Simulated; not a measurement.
Simulated. Plane-wave DFT: natural occupations of the f shells on orthogonalised atomic orbitals at the end of the run, rising, by spin; atoms or cell relaxed as the task says.

```
cell
1.0
     4.5141    0.0000   -4.5628
     4.5141    0.0000    4.5628
    -2.2571   -9.6839    0.0000
Cu Eu Sn
4 4 8
Direct
  0.7123 0.4623 0.3491
  0.2123 0.9623 0.3491
  0.2877 0.5377 0.6509
  0.7877 0.0377 0.6509
  0.1789 0.4289 0.2155
  0.6789 0.9289 0.2155
  0.8211 0.5711 0.7845
  0.3211 0.0711 0.7845
  0.9996 0.2496 0.4984
  0.4996 0.7496 0.4984
  0.0004 0.7504 0.5016
  0.5004 0.2504 0.5016
  0.6466 0.3966 0.0864
  0.1466 0.8966 0.0864
  0.3534 0.6034 0.9136
  0.8534 0.1034 0.9136
```

Starting moments (μB): Eu number 1 7.5, Eu number 2 7.5, Eu number 3 7.5, Eu number 4 7.5; others 0.

cell charge: 0 e
spin: collinear
scf start: atoms
lower state search: off
functional: PBE
wave cutoff: 420 eV
k mesh: 4, 4, 2
k shift: 0.5, 0.5, 0.5 mesh steps
gaussian smearing: 0.05 eV
task: single point

Problem. How are the f shells occupied at the end?

Solution. 

```
shell atom  shell element  shell spin  shell occupation 1 (e)  shell occupation 2 (e)  shell occupation 3 (e)  shell occupation 4 (e)  shell occupation 5 (e)  shell occupation 6 (e)  shell occupation 7 (e)
         5             Eu          up                    0.96                    0.97                    0.97                    0.98                    0.98                    0.99                    0.99
         5             Eu        down                       0                       0                       0                       0                       0                       0                       0
         6             Eu          up                    0.96                    0.97                    0.97                    0.98                    0.98                    0.99                    0.99
         6             Eu        down                       0                       0                       0                       0                       0                       0                       0
         7             Eu          up                    0.96                    0.97                    0.97                    0.98                    0.98                    0.99                    0.99
         7             Eu        down                       0                       0                       0                       0                       0                       0                       0
         8             Eu          up                    0.96                    0.97                    0.97                    0.98                    0.98                    0.99                    0.99
         8             Eu        down                       0                       0                       0                       0                       0                       0                       0
```

Caveats: 4f shell without a U, which puts 4f levels too near the Fermi level; occupations loosely converged; open f or d shells may hold a state above the lowest.

Wall-clock times: PBE single point (16 atoms), 30 s; PBE cell relaxation (8 atoms), 3.6 min. They ran on 8 threads of Arm Neoverse V2. Launch command: `dft run input.yaml --threads 8 --pin off --max-ram 14336MiB --backend cpu --events-out ev --progress --plain --runs-dir out`. The times give a sense of scale, and aren't a controlled comparison. The hosts were shared, and the program was a development build.
